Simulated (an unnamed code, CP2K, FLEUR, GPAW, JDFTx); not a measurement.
## Fitting the PBEsol energy curve of Al

```
CELL_PARAMETERS angstrom
2.86351 0.00000 0.00000
1.43175 2.47987 0.00000
1.43175 0.82662 2.33804
ATOMIC_POSITIONS crystal
Al 0.00000 0.00000 0.00000
```

The cell was scaled at fixed shape and fractions and run with CP2K, POTENTIAL_UZH Al GTH-PBE-q3; TZVP-MOLOPT-PBE-GTH basis; PBEsol, k mesh 11 × 11 × 11 on the cell of 1 atom, fermi-dirac occupations of 0.05 eV, no spin polarisation, no spin-orbit coupling. The potentials were made for PBE. Energies are those that the program minimises, any entropy of the smearing included. For a metal such a mesh isn't converged to the digits shown.

| V (Å³/atom) | energy over the lowest row (meV/atom) |
| --- | --- |
| 15.6066 | 12.196 |
| 15.9386 | ? |
| 16.2707 | 0.322 |
| 16.6027 | 0.000 |
| 16.9348 | 2.922 |
| 17.2668 | 8.757 |
| 17.5989 | 17.209 |

Problem. Fit the third-order Birch-Murnaghan form, give V0, B0 and B′, and predict the energy left open.

Solution. With y = (V0/V)^(2/3), E = E0 + (9 V0 B0/16) [(y - 1)³ B′ + (y - 1)² (6 - 4y)]. Least squares through the rows shown give V0 = 16.4665 Å³/atom, E0 = -0.280 meV, B0 = 80.96 GPa (1 eV/Å³ = 160.218 GPa) and B′ = 4.31, with a largest miss of 0.002 meV. At V = 15.9386 the form with these constants gives 4.250 meV; the run gave 4.257 meV an atom. Other set-ups at this level, from all their volumes (Å³/atom, GPa): FLEUR, all-electron, FLAPW: V0 16.206, B0 83.05; GPAW, PAW data sets generated for this functional: V0 16.237, B0 83.62; JDFTx, PseudoDojo-SR-PBEsol-0.4.1-standard: V0 16.180, B0 84.07; the unnamed code, all-electron LAPW, scalar-relativistic: V0 16.203, B0 82.98. Measured volume: 16.6 Å³/atom at 298.15 K (COD entry, doi:10.1063/1.1698520), so the fit lies -0.8 % from it. Measured modulus: 76.9 GPa (pmc:3831299, doi:10.1107/S0021889813023728), so the fit lies +5.3 % from it. The runs are for a static lattice.

The fit interpolates very well: the withheld energy is missed by only a few thousandths of a meV. That shows the curve is smooth, not that its minimum is accurately placed. Energy rises faster on compression than on expansion, as expected for a nearly-free-electron sp metal, where the kinetic energy of the electron gas and the repulsion from the ion cores grow quickly as the volume shrinks.

The other four set-ups, two of them all-electron, cluster at smaller volumes and higher moduli. The larger, softer result here therefore probably reflects the pseudopotential, basis or sampling rather than PBEsol itself. Its closeness to the measured volume is then partly a cancellation of errors. Zero-point motion and thermal expansion would enlarge the cell and soften it, moving the all-electron volumes towards experiment but probably carrying this one past it. The -0.8 % deviation is thus no evidence that this set-up describes Al better than the others, and the tiny fitting residuals are no measure of the uncertainty in V0 or B0.

Wall time of the runs, where recorded: PBEsol equation of state in the unnamed code, 21 s on one thread of Arm Neoverse V2. The times give a sense of scale. The hosts were shared, so the times are rough. The unnamed code was a development build.
